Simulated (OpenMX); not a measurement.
The system is BaCd2P2.

```xyz
5
Lattice="4.4372 0.0000 0.0000 -2.2186 3.8427 0.0000 0.0000 0.0000 7.6149" Properties=species:S:1:pos:R:3 pbc="T T T"
Ba    0.0000    0.0000    0.0000
Cd    0.0000    2.5618    4.7997
Cd    2.2186    1.2809    2.8151
P     0.0000    2.5618    2.0440
P     2.2186    1.2809    5.5708
```

The cell comes from a database or a generator and needn't be the stable form of this composition.

```yaml
Program: OpenMX 3.8.5
Task: single point
Functional: PBE
Potentials_or_basis: OpenMX 2013 PBE set, Ba10.0-s3p2d2, Cd7.0-s3p2d2, P7.0-s2p2d1f1, grid cutoff 500 Ry
k_mesh: 7 × 7 × 5
Occupations: fermi-dirac, width 0.05 eV
Spin: no spin polarisation
```

On this cell: pressure 0.6 GPa; largest force 0.133 eV/Å; band gap on the k mesh 0.73 eV, indirect (least direct gap 0.77 eV).

The same run follows on a disturbed copy (atoms moved at random, drawn with an rms of 0.05 Å):

```
CELL_PARAMETERS angstrom
4.43720 0.00000 0.00000
-2.21860 3.84273 0.00000
0.00000 0.00000 7.61485
ATOMIC_POSITIONS crystal
Ba 0.99238 0.00539 0.99817
Cd 0.34626 0.67607 0.63015
Cd 0.65106 0.32026 0.36808
P 0.32910 0.65447 0.26845
P 0.66274 0.32935 0.72931
```

**Question.** What does the disturbed cell give?

**Answer.** The energy moves by +5.1 meV/atom; pressure 0.7 GPa; largest force 0.335 eV/Å; band gap on the k mesh 0.67 eV, indirect (least direct gap 0.73 eV).

Forces in eV/Å, atoms in the order of the input:
```
Ba   0.106 -0.113  0.029
Cd  -0.223 -0.247 -0.008
Cd   0.235  0.055 -0.037
P   -0.244  0.069 -0.183
P    0.123  0.236  0.203
```

Caveats: spin-orbit coupling is left out, which moves the levels of the heavy elements; an odd mesh through Γ misses points on the zone boundary, where band edges often lie; the basis of atomic orbitals isn't converged, which shifts pressures, moduli and gaps.

Two timed runs behind this (PBE single point; inputs of 5 atoms) took 4.3 min of wall time each, on one thread of Arm Neoverse V2. Launch command: `openmx BaCd2P2.dat -nt 1 > BaCd2P2.std`. The hosts were shared with other jobs, which can slow a run.
